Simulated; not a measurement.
## PbSe: the effect of functional

The system is PbSe.

```
CELL_PARAMETERS angstrom
3.83412 0.00000 0.00000
0.00000 3.83412 0.00000
0.00000 0.00000 3.83412
ATOMIC_POSITIONS crystal
Pb 0.00000 0.00000 0.00000
Se 0.50000 0.50000 0.50000
```

Measurements of this composition are mostly on another form, of space group No. 225.

The cell isn't the ideal one: volume scaled by 1.04.

Alike in all runs:

- Program: an electronic-structure code
- Task: single point
- Potentials or basis: all-electron LAPW, scalar-relativistic
- Cutoff: 150 eV (chosen from the basis error)
- Basis error allowed: 0.001 eV/atom
- k mesh: 7 × 7 × 7
- Occupations: fermi-dirac, width 0.05 eV
- Spin: no spin polarisation

| functional | pressure (GPa) |
| --- | --- |
| LDA | ? |
| PBEsol | -4.7 |
| r2SCAN | -2.5 |

Task: What does the run with functional LDA give?

Result: Pressure -6.2 GPa.

Runs at the PBE level aren't shown here.

Wall-clock times with 2 atoms in the input: LDA single point, 7.4 s; PBEsol single point, 7.6 s; r2SCAN single point, 11 s. They ran on one thread of Arm Neoverse V1. This isn't a like-for-like benchmark. The hosts were shared, and the program was a development build.
